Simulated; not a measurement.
The system is TlCu2S2 (Thalcusite).

```
Tl Cu S
1.0
    -1.88855    1.88855    6.68955
     1.88855   -1.88855    6.68955
     1.88855    1.88855   -6.68955
Tl Cu S
1 2 2
Cartesian
  0.0000 0.0000 0.0000
  1.8885 0.0000 3.3448
  0.0000 1.8885 3.3448
  0.0000 0.0000 8.5626
  0.0000 0.0000 4.8165
```

Below is the output of the program for this cell. Logs are shortened: lines on timing, memory, paths and dates and some standing lists are left out, and cuts for length are marked.

```text
Warning: RAYON_NUM_THREADS=2 ignored (pool sized by the plan → 2); use --threads N
basis.fft_grid_basis auto: the FFT boxes are laid along the combinations [[1, 0, 1], [0, 1, 1], [0, 0, 1]] of the cell's own vectors, 3.777, 3.777 and 7.203 Å long. The dense box has 27×27×50 points. Along the cell's own vectors, as sized, it would have 50×50×50, 3.43 times as many. Of the 16 symmetry operations that the crystal satisfies within crystal.symmetry.tolerance (time reversal apart; of a slab, those that keep its plane) the dense box along the cell's own vectors carries 16, and the one as laid loses 12 of those. basis.fft_grid_basis: typed keeps the cell's own vectors: state it where this run's energies or levels are differenced outside the engine with another run's, or held beside a run that keeps those vectors.
Engine: dft, aarch64-unknown-linux-gnu
Pseudopotentials: kind: paw
Pseudopotential: Tl, paw, valence charge 13, recommended cutoff 420 eV (normal), Tl.paw
Pseudopotential: Cu, paw, valence charge 19, recommended cutoff 420 eV (normal), Cu.paw
Pseudopotential: S, paw, valence charge 6, recommended cutoff 420 eV (normal), S.paw
Functional definition: SPW92
  exchange = slater_x
  correlation = pw_c
Crystal: 5 atoms, lattice volume = 95.436 Å³
Basis set: ecut = 420 eV, 1827 PW (Γ), FFT grids on a1+a3, a2+a3, a3
Bands: 38, of which v1, the nominal top of the filled ones, is band 32 counted from 1 (31 counted from 0)
Symmetry: 16 space group operations
Space group: I4/mmm (ITA 139), of the structure as read, at distance tolerance 4.6e-5 Å
k-points: 40 of 343
Non-local potential: Tl, projectors of the file, l = 0: 2, l = 1: 2, l = 2: 2, l = 3: 1
Non-local potential: Cu, projectors of the file, l = 0: 3, l = 1: 2, l = 2: 3, l = 3: 1
Non-local potential: S, projectors of the file, l = 0: 2, l = 1: 2, l = 2: 2
[... 111 lines left out ...]
  atom   1  Tl     0.00000000    -0.00000000     0.00000000
  atom   2  Cu     0.00000000    -0.00000000     0.00000000
  atom   3  Cu     0.00000000     0.00000000     0.00000000
  atom   4  S      0.00000000     0.00000000    -0.00057259
  atom   5  S      0.00000000     0.00000000     0.00057259
  max |Σ_I F_I| component: 1.04e-17 eV/Å
--- Stress (GPa, compression-positive) ---
        4.982497       0.000000       0.000000
        0.000000       4.982497       0.000000
        0.000000       0.000000       5.009067
  P = ⅓ Tr σ = 4.9914 GPa (49.914 kbar)
--- Band table (eV; the first three rows and the last of 40) ---
  k-point 0: bands = ["-100.2823", "-100.2708", "-58.1402", "-58.1275", "-58.1258", "-58.1258", "-58.0637", "-58.0637", "-3.1105", "-1.7876", "0.4561", "0.5908", "0.8020", "0.8020", "0.8979", "3.5521", "6.0844", "6.6318", "6.6318", "7.4178", "7.5415", "7.8750", "7.8750", "8.8503", "9.4596", "9.5044", "9.9315", "9.9315", "10.0097", "11.0658", "11.5356", "11.5356", "14.0274", "16.2990", "16.6874", "16.7592", "18.2422", "18.2422"]
  k-point 1: bands = ["-100.2812", "-100.2718", "-58.1389", "-58.1287", "-58.1271", "-58.1131", "-58.0767", "-58.0626", "-2.8283", "-1.7304", "0.5520", "0.6584", "0.7637", "0.8367", "0.8564", "3.9403", "5.9561", "6.2265", "6.7010", "7.2867", "7.5747", "7.6512", "7.8927", "8.8280", "9.0196", "9.2616", "9.2850", "9.2917", "10.3408", "10.8055", "11.2138", "12.3406", "15.2493", "15.4525", "16.8696", "17.1871", "17.3027", "18.3434"]
  k-point 2: bands = ["-100.2788", "-100.2743", "-58.1362", "-58.1313", "-58.1301", "-58.1060", "-58.0845", "-58.0603", "-2.1627", "-1.5478", "0.6740", "0.6909", "0.7920", "0.8035", "0.8402", "4.7319", "5.6538", "6.1599", "6.7001", "6.7680", "7.4992", "7.8223", "8.2420", "8.4136", "8.4741", "8.5411", "8.9970", "9.0543", "9.7278", "10.3882", "10.8006", "11.3886", "15.2915", "15.8803", "15.9964", "16.4694", "17.0027", "17.3410"]
  k-point 39: bands = ["-100.2817", "-100.2713", "-58.1395", "-58.1281", "-58.1229", "-58.1227", "-58.0669", "-58.0667", "-2.7355", "-2.1077", "0.4952", "0.6541", "0.7850", "0.8082", "0.8671", "4.1422", "5.6994", "6.5144", "6.7611", "7.2289", "7.5220", "7.6755", "8.2618", "8.8297", "9.1661", "9.2772", "9.3667", "9.5057", "10.2604", "11.2558", "11.2638", "12.0084", "14.0726", "15.6183", "16.6850", "16.8307", "17.2456", "17.5714"]
--- Relaxed structure (5 steps of the walk, 5 accepted, 1 SCFs on fresh bases) ---
  F+E_penalty+E_count = -25998.39466438 eV   max|allowed force component| = 5.726e-4 eV/Å   (the final SCF, on the basis selected at the relaxed cell)
  cell:  # Å, volume = 81.9232 Å³
    - [-1.7859579162607961, 1.7859579162607961, 6.421023389450203]
    - [1.7859579162607961, -1.7859579162607961, 6.421023389450203]
    - [1.7859579162607961, 1.7859579162607961, -6.421023389450203]
  atoms:
    - { symbol: Tl, position: [3.111820931411184e-19, 3.11182093141118e-19, -5.261494165800691e-34] }
    - { symbol: Cu, position: [0.2500000000000001, 0.7500000000000002, 0.5000000000000001] }
    - { symbol: Cu, position: [0.7500000000000002, 0.2500000000000001, 0.5000000000000001] }
    - { symbol: S, position: [0.6400265687601157, 0.6400265687601157, -1.176575192706885e-34] }
    - { symbol: S, position: [0.35997343123988446, 0.35997343123988446, -1.2483194308033077e-34] }
```

**Question.** What input gives this log?

**Answer.** Relaxation of cell and atoms with LDA, no spin polarisation. The files as run (others can give the same):

input.yaml
```yaml
crystal:
  lattice:
    - [-1.88855, 1.88855, 6.68955]
    - [1.88855, -1.88855, 6.68955]
    - [1.88855, 1.88855, -6.68955]
  atoms:
    - { symbol: Tl, position: [0.0, 0.0, 0.0] }
    - { symbol: Cu, position: [0.25, 0.75, 0.5] }
    - { symbol: Cu, position: [0.75, 0.25, 0.5] }
    - { symbol: S, position: [0.64, 0.64, 0.0] }
    - { symbol: S, position: [0.36, 0.36, 0.0] }
hamiltonian:
  xc: lda
  pseudopotentials: { kind: paw }
kpoints:
  mp_grid: { grid: [7, 7, 7] }
scf:
  occupations: { method: fermi_dirac, width: 0.05 }
output:
  forces: true
  stress: true
  eigenvalues: true
relax:
  f_tol: 0.01
  max_steps: 40
  cell: { stress_tol: 0.05, p_target: 5.0 }
```

Potentials or basis: built-in PAW.
The run is started by
```bash
$ dft run input.yaml --threads 2 --pin off --max-ram 5632MiB --backend cpu --events-out ev --progress --plain --runs-dir out
```

Caveat: the plane-wave basis is chosen anew once the cell has moved, so the energies of steps on either side of that aren't comparable; the run has no spin polarisation; the PAW data sets come from PBE, with cores solved anew for the run's functional, which leaves a small shift of forces and pressure.

The LDA cell relaxation behind this (5 atoms in its input) took 29 s of wall time on 2 threads of Arm Neoverse V1, with a peak memory of 0.44 GiB. The host was shared, so the time is rough. The program was a development build.
